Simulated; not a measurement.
HgTe:

```
Hg Te
1.0
    -3.04560    3.04560    1.55941
     3.04560   -3.04560    1.55941
     3.04560    3.04560   -1.55941
Hg Te
1 1
Direct
  0.75000 0.25000 0.50000
  0.00000 0.00000 0.00000
```

Measurements of this composition are mostly on another form, of space group No. 216.

```yaml
Program: an electronic-structure code
Task: single point
Functional: PBEsol
Potentials_or_basis: built-in PAW
Cutoff: "420 eV (not typed: the program's choice for these potentials)"
k_mesh: 10 × 10 × 10
Occupations: fermi-dirac, width 0.05 eV
Spin: no spin polarisation
```

On this cell: pressure -3.3 GPa; largest force under 0.003 eV/Å; band gap on the k mesh none (metal or under the smearing width).

The same run follows on a disturbed copy (atoms moved at random, drawn with an rms of 0.05 Å):

```
Hg Te
1.0
    -3.04560    3.04560    1.55941
     3.04560   -3.04560    1.55941
     3.04560    3.04560   -1.55941
Hg Te
1 1
Direct
  0.75864 0.25433 0.50430
  0.99505 0.99696 0.99825
```

Q: What changes?

A: The energy (extrapolated to zero smearing) moves by +0.4 meV/atom; pressure -3.3 GPa; largest force 0.038 eV/Å; band gap on the k mesh none (metal or under the smearing width).

Forces in eV/Å, atoms in the order of the input:
```
Hg   0.001 -0.038 -0.003
Te  -0.001  0.038  0.003
```

Stress tensor (GPa, compression positive):
```
-4.78  0.00  0.00
 0.00 -4.66 -0.01
 0.00 -0.01 -0.46
```

Caveats: the PAW data sets come from PBE, with cores solved anew for the run's functional, which leaves a small shift of forces and pressure.

Run times: of two timed runs behind this (PBEsol single point; inputs of 2 atoms), the shorter took 9.2 s of wall time and the longer 61 s, on one thread of Intel Xeon at 2.3 GHz. Launch command: `dft run input.yaml --threads 1 --pin off --max-ram 3584MiB --backend cpu --events-out ev --progress --plain --runs-dir out`. The hosts were shared, so the times are rough. The program was a development build.
